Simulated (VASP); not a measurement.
KHO, 12 atoms in the cell. Symmetry: P2_1/c, No. 14, monoclinic system. The conventional cell has a = 5.647 Å, b = 3.968 Å, c = 7.852 Å, α = 90.00°, β = 112.62°, γ = 90.00°. K (site symmetry 1) is surrounded by 4 H at 2.63 to 2.81 Å and 5 O at 2.67 to 2.93 Å. H (site symmetry 1) is surrounded by 1 O at 0.98 Å. O (site symmetry 1) is surrounded by 1 H at 0.98 Å. The cell comes from a database or a generator and needn't be the stable form of this composition.

* Program: VASP 6.6.1
* Task: electric field gradients
* Functional: PBE
* Potentials or basis: VASP PAW PBE potentials, release 64 (K_sv, H, O)
* Cutoff: 520 eV
* k mesh: 5 × 6 × 3
* Occupations: fermi-dirac, width 0.02 eV
* Spin: no spin polarisation
* Dipole correction: no
* Further INCAR settings: ALGO = Normal; EDIFF = 1e-08; NBANDS = 44

Potentials or basis: VASP PAW PBE potentials, release 64 (K_sv, H, O).

The run is started by

```console
$ cat potpaw_PBE.64/K_sv/POTCAR potpaw_PBE.64/H/POTCAR potpaw_PBE.64/O/POTCAR > POTCAR
$ mpirun -np 1 vasp_std > vasp.out
```

Hardware: 1 thread of AMD EPYC 9R45 96-Core Processor (Zen 5), on a shared host.

Task: How long does it take, and how much memory?

Result: It took 2.8 min on 1 thread of AMD EPYC 9R45 96-Core Processor (Zen 5) (shared host), peak memory 0.33 GiB. Counts: scf iterations 20, k points 32.
